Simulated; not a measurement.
# Is this TiAl₂ structure stable?

It was relaxed at this level from a cell as deposited in COD.

All numbers below come from DFT PBE, scalar-relativistic, plane waves, PAW. Cutoff 420 eV, Γ-centred 10×10×10 mesh (6-atom cell), Gaussian smearing of 0.10 eV, no spin polarisation.

```cif
data_structure
_symmetry_space_group_name_H-M 'Cmmm'
_symmetry_Int_Tables_number 65
_cell_length_a 3.9326
_cell_length_b 12.1502
_cell_length_c 4.0085
_cell_angle_alpha 90.000
_cell_angle_beta 90.000
_cell_angle_gamma 90.000
_cell_volume 191.53
loop_
_atom_site_label
_atom_site_type_symbol
_atom_site_symmetry_multiplicity
_atom_site_Wyckoff_symbol
_atom_site_fract_x
_atom_site_fract_y
_atom_site_fract_z
_atom_site_occupancy
Ti1 Ti 4 i 0.50000 0.84395 0.00000 1
Al1 Al 2 a 0.00000 0.00000 0.00000 1
Al2 Al 4 j 0.50000 0.67291 0.50000 1
Al3 Al 2 c 0.50000 0.00000 0.50000 1
```

The zero of energy is the elements' standard structures at the same level; no fitted shifts are applied.

Question: These tests were run: energy against the elements; random kick, then relaxation without symmetry; phonons at Γ. What do they show?

Answer:

| test | result |
| --- | --- |
| energy against the elements | −0.43 eV/atom |
| random kick, then relaxation without symmetry | returns |
| phonons at Γ | lowest optical mode 213 cm⁻¹ |

It fails none of these tests. Competing phases weren't compared here. Phonons away from Γ weren't computed.

The kick test ran on a coarse mesh. The run for the phonons used a 10×10×10 k mesh and Fermi–Dirac smearing of 0.15 eV.

Wall times, where recorded: PBE single point (2 runs, 6 atoms), 3.4 to 15 s each; PBE cell relaxation (2 runs, 6 atoms), 20 s to 2 min each; PBE phonon run, 12 min. They ran on one thread of Arm Neoverse V1. Launch command: `dft run input.yaml --threads 1 --pin off --max-ram 2560MiB --backend cpu --events-out ev --progress --plain --runs-dir out`. Each time covers all that its run computed. The hosts were shared with other jobs. The program was a development build.
